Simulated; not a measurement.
# One input on several machines: PBE with spin-orbit coupling, a 2×2×1 supercell of HfCo (Pm-3m), atoms displaced at random by about 0.04 Å along each cell vector

The runs below are of the program on an Arm Neoverse N1 node (56 of its 64 cores, memory capped at 64 GiB); a node with four NVIDIA GB300 Max-Q cards and 144 Grace (Neoverse V2) cores; a node with four NVIDIA GB200 cards and 144 Grace (Neoverse V2) cores; a node with eight NVIDIA H100 80GB cards and 96 AMD EPYC 7R13 cores; an Intel Xeon 6975P-C node (Granite Rapids, 96 cores, 192 hardware threads, 360 GiB), one at a time and with no other job on the machine; times are wall-clock times from launch to exit. Times and memory are rounded to two significant figures, and ratios are formed from the unrounded values. A row is a single run, so small differences between rows aren't established. System services beside the runs took up to 5 cores (rounded up). Runs with a thread on every core shared the cores with them. Precision is the program's default, which can work at lower precision in parts of a run. Card memory is the largest of readings taken every 0.4 s, so short peaks can be missed, and it isn't given for runs under about 3 s. It shows what a run took, which needn't be the least that it can run in: the program holds more work at once where threads and free memory allow.

Commands are shown without the flags for output files and display.

```
atoms                                                              : 8
valence electrons                                                  : 172
cell volume                                                        : 126.6 Å³
cutoff                                                             : 700 eV
k mesh                                                             : 4×4×8
k points solved                                                    : 128
symmetry operations used (translations within a supercell counted) : 1
plane waves at Γ                                                   : 5397
dense FFT grid                                                     : 60×60×30
bands at the start                                                 : 208
spin                                                               : spin-orbit
first density                                                      : superposed atoms
```

Input:

```yaml
crystal:
  lattice:
    - [6.326294, 0.000000, 0.000000]
    - [0.000000, 6.326294, 0.000000]
    - [0.000000, 0.000000, 3.163147]
  atoms:
    - { symbol: Hf, position: [-0.003285, 0.001706, 0.004105], spin: 0.3 }
    - { symbol: Co, position: [0.242107, 0.248915, 0.474605], spin: -1.4 }
    - { symbol: Hf, position: [-0.005082, 0.491546, 0.007092], spin: 0.3 }
    - { symbol: Co, position: [0.247246, 0.754400, 0.515610], spin: -1.4 }
    - { symbol: Hf, position: [0.495827, 0.005165, -0.001555], spin: 0.3 }
    - { symbol: Co, position: [0.741433, 0.243908, 0.491112], spin: -1.4 }
    - { symbol: Hf, position: [0.499693, 0.496621, 0.017751], spin: 0.3 }
    - { symbol: Co, position: [0.747993, 0.755610, 0.485211], spin: -1.4 }
kpoints:
  mp_grid: { grid: [4, 4, 8] }
basis: { ecutwfc: 700 }
hamiltonian:
  xc: pbe
magnetization: { noncollinear: true, spin_orbit: true }
scf:
  occupations: { method: gaussian, width: 0.1 }
output: { forces: true }
```

```csv
machine share,command,wall time,SCF clock,outside it,CPU time,SCF iterations,threads,the cards share,host memory (GiB),fullest card (GiB),remarks
1 × GB200,dft run input.yaml --backend cuda --devices 1,13 s,12 s,1.3 s,7.9 min,25,72,,2.6,70,
1 × GB300,dft run input.yaml --backend cuda --devices 1,28 s,26 s,1.4 s,22 min,25,72,,2.6,72,
1 × H100,dft run input.yaml --backend cuda --devices 1,19 s,17 s,2.1 s,7.2 min,25,48,,2.0,46,
2 × GB200,dft run input.yaml --backend cuda --devices 2,9.3 s,7.1 s,2.2 s,4.4 min,25,2×72,k points,5.2,37,
4 × GB200,dft run input.yaml --backend cuda --devices 4,8.2 s,4.2 s,4.0 s,2.7 min,25,4×36,k points,7.0,19,
4 × GB300,dft run input.yaml --backend cuda --devices 4,12 s,7.9 s,4.1 s,5.9 min,25,4×36,k points,7.2,19,
5 × H100 (the program's choice),dft run input.yaml --backend cuda,11 s,5.5 s,5.5 s,2.3 min,25,5×16,k points,6.1,12,
"56 threads, Neoverse N1",taskset -c 8-63 dft run input.yaml --backend cpu --max-ram 64GiB,4.4 min,4.4 min,1.1 s,4.0 h,25,56,,47,,host 47 of 64 GiB
"96 threads, Xeon 6975P-C",dft run input.yaml --backend cpu,46 s,45 s,0.69 s,67 min,25,96,,75,,
```

The SCF clock is the program's own. It runs from the start of the first SCF loop to the final result and holds forces, stress, later SCFs and response steps. Outside it lie start-up, exit and the set-up ahead of the first loop, which depends on the cell and the method.

SCF iterations are those that the program logged, summed over all steps and exchange cycles of a run; an SCF made in search of a lower state can go uncounted.

«card a of b GiB» or «host a of b GiB»: the run took three quarters or more of a card's memory (or the program reckoned to fill 85 % of what was free), or 60 % or more of the host memory that it had. The program fits its work to the free memory, so such a run may be limited by memory even where its log doesn't say so. Rows whose remarks tell of memory aren't like for like with rows without. Threads written as a×b are a pools of b host workers, as the log lists them; the log's own count of threads can differ.

The machines don't compute alike at the default precision: the logs show emulated matrix products on GB200 and GB300, and some doubles held as pairs of floats on GB300.

The runs on cards also kept host threads busy (see the CPU time), so differences between cards can come from their hosts too.

Among these rows the slowest by wall time (56 threads, Neoverse N1, see its remark on memory) takes 32 times as long as the fastest (4 × GB200). Up to 50 % of a wall time lies outside the SCF clock (5 × H100 (the program's choice)), so the wall times show the speed at the clocked work only in part. On the SCF clock alone the slowest (56 threads, Neoverse N1, see its remark on memory) takes 62 times as long as the fastest (4 × GB200).

The gap on the SCF clock between 4 × GB300 and 4 × GB200 (7.9 s against 4.2 s) lies mostly in the eigensolver (4.9 s against 2.4 s). Its cause wasn't traced.

The gap on the SCF clock between 1 × GB300 and 1 × GB200 (26 s against 12 s) lies mostly in the eigensolver (19 s against 7.8 s). Its cause wasn't traced.

**Question.** How long does the same input take on 2 × GB300 (dft run input.yaml --backend cuda --devices 2)?

**Answer.** 16 s, in 25 SCF iterations, 0.58 times the time on 1 × GB300; peak host memory 5.3 GiB, 37 GiB on the fullest card. Of the wall time 14 s is on the SCF clock and 2.1 s outside. On the SCF clock alone it is 0.53 times that on 1 × GB300 (14 s against 26 s). The cards share k points, with 2 pools of 72 host workers by the log's list (its own count of threads can differ). The gap on the SCF clock between 2 × GB300 and 2 × GB200 (14 s against 7.1 s) lies mostly in the eigensolver (9.6 s against 4.2 s). Its cause wasn't traced.
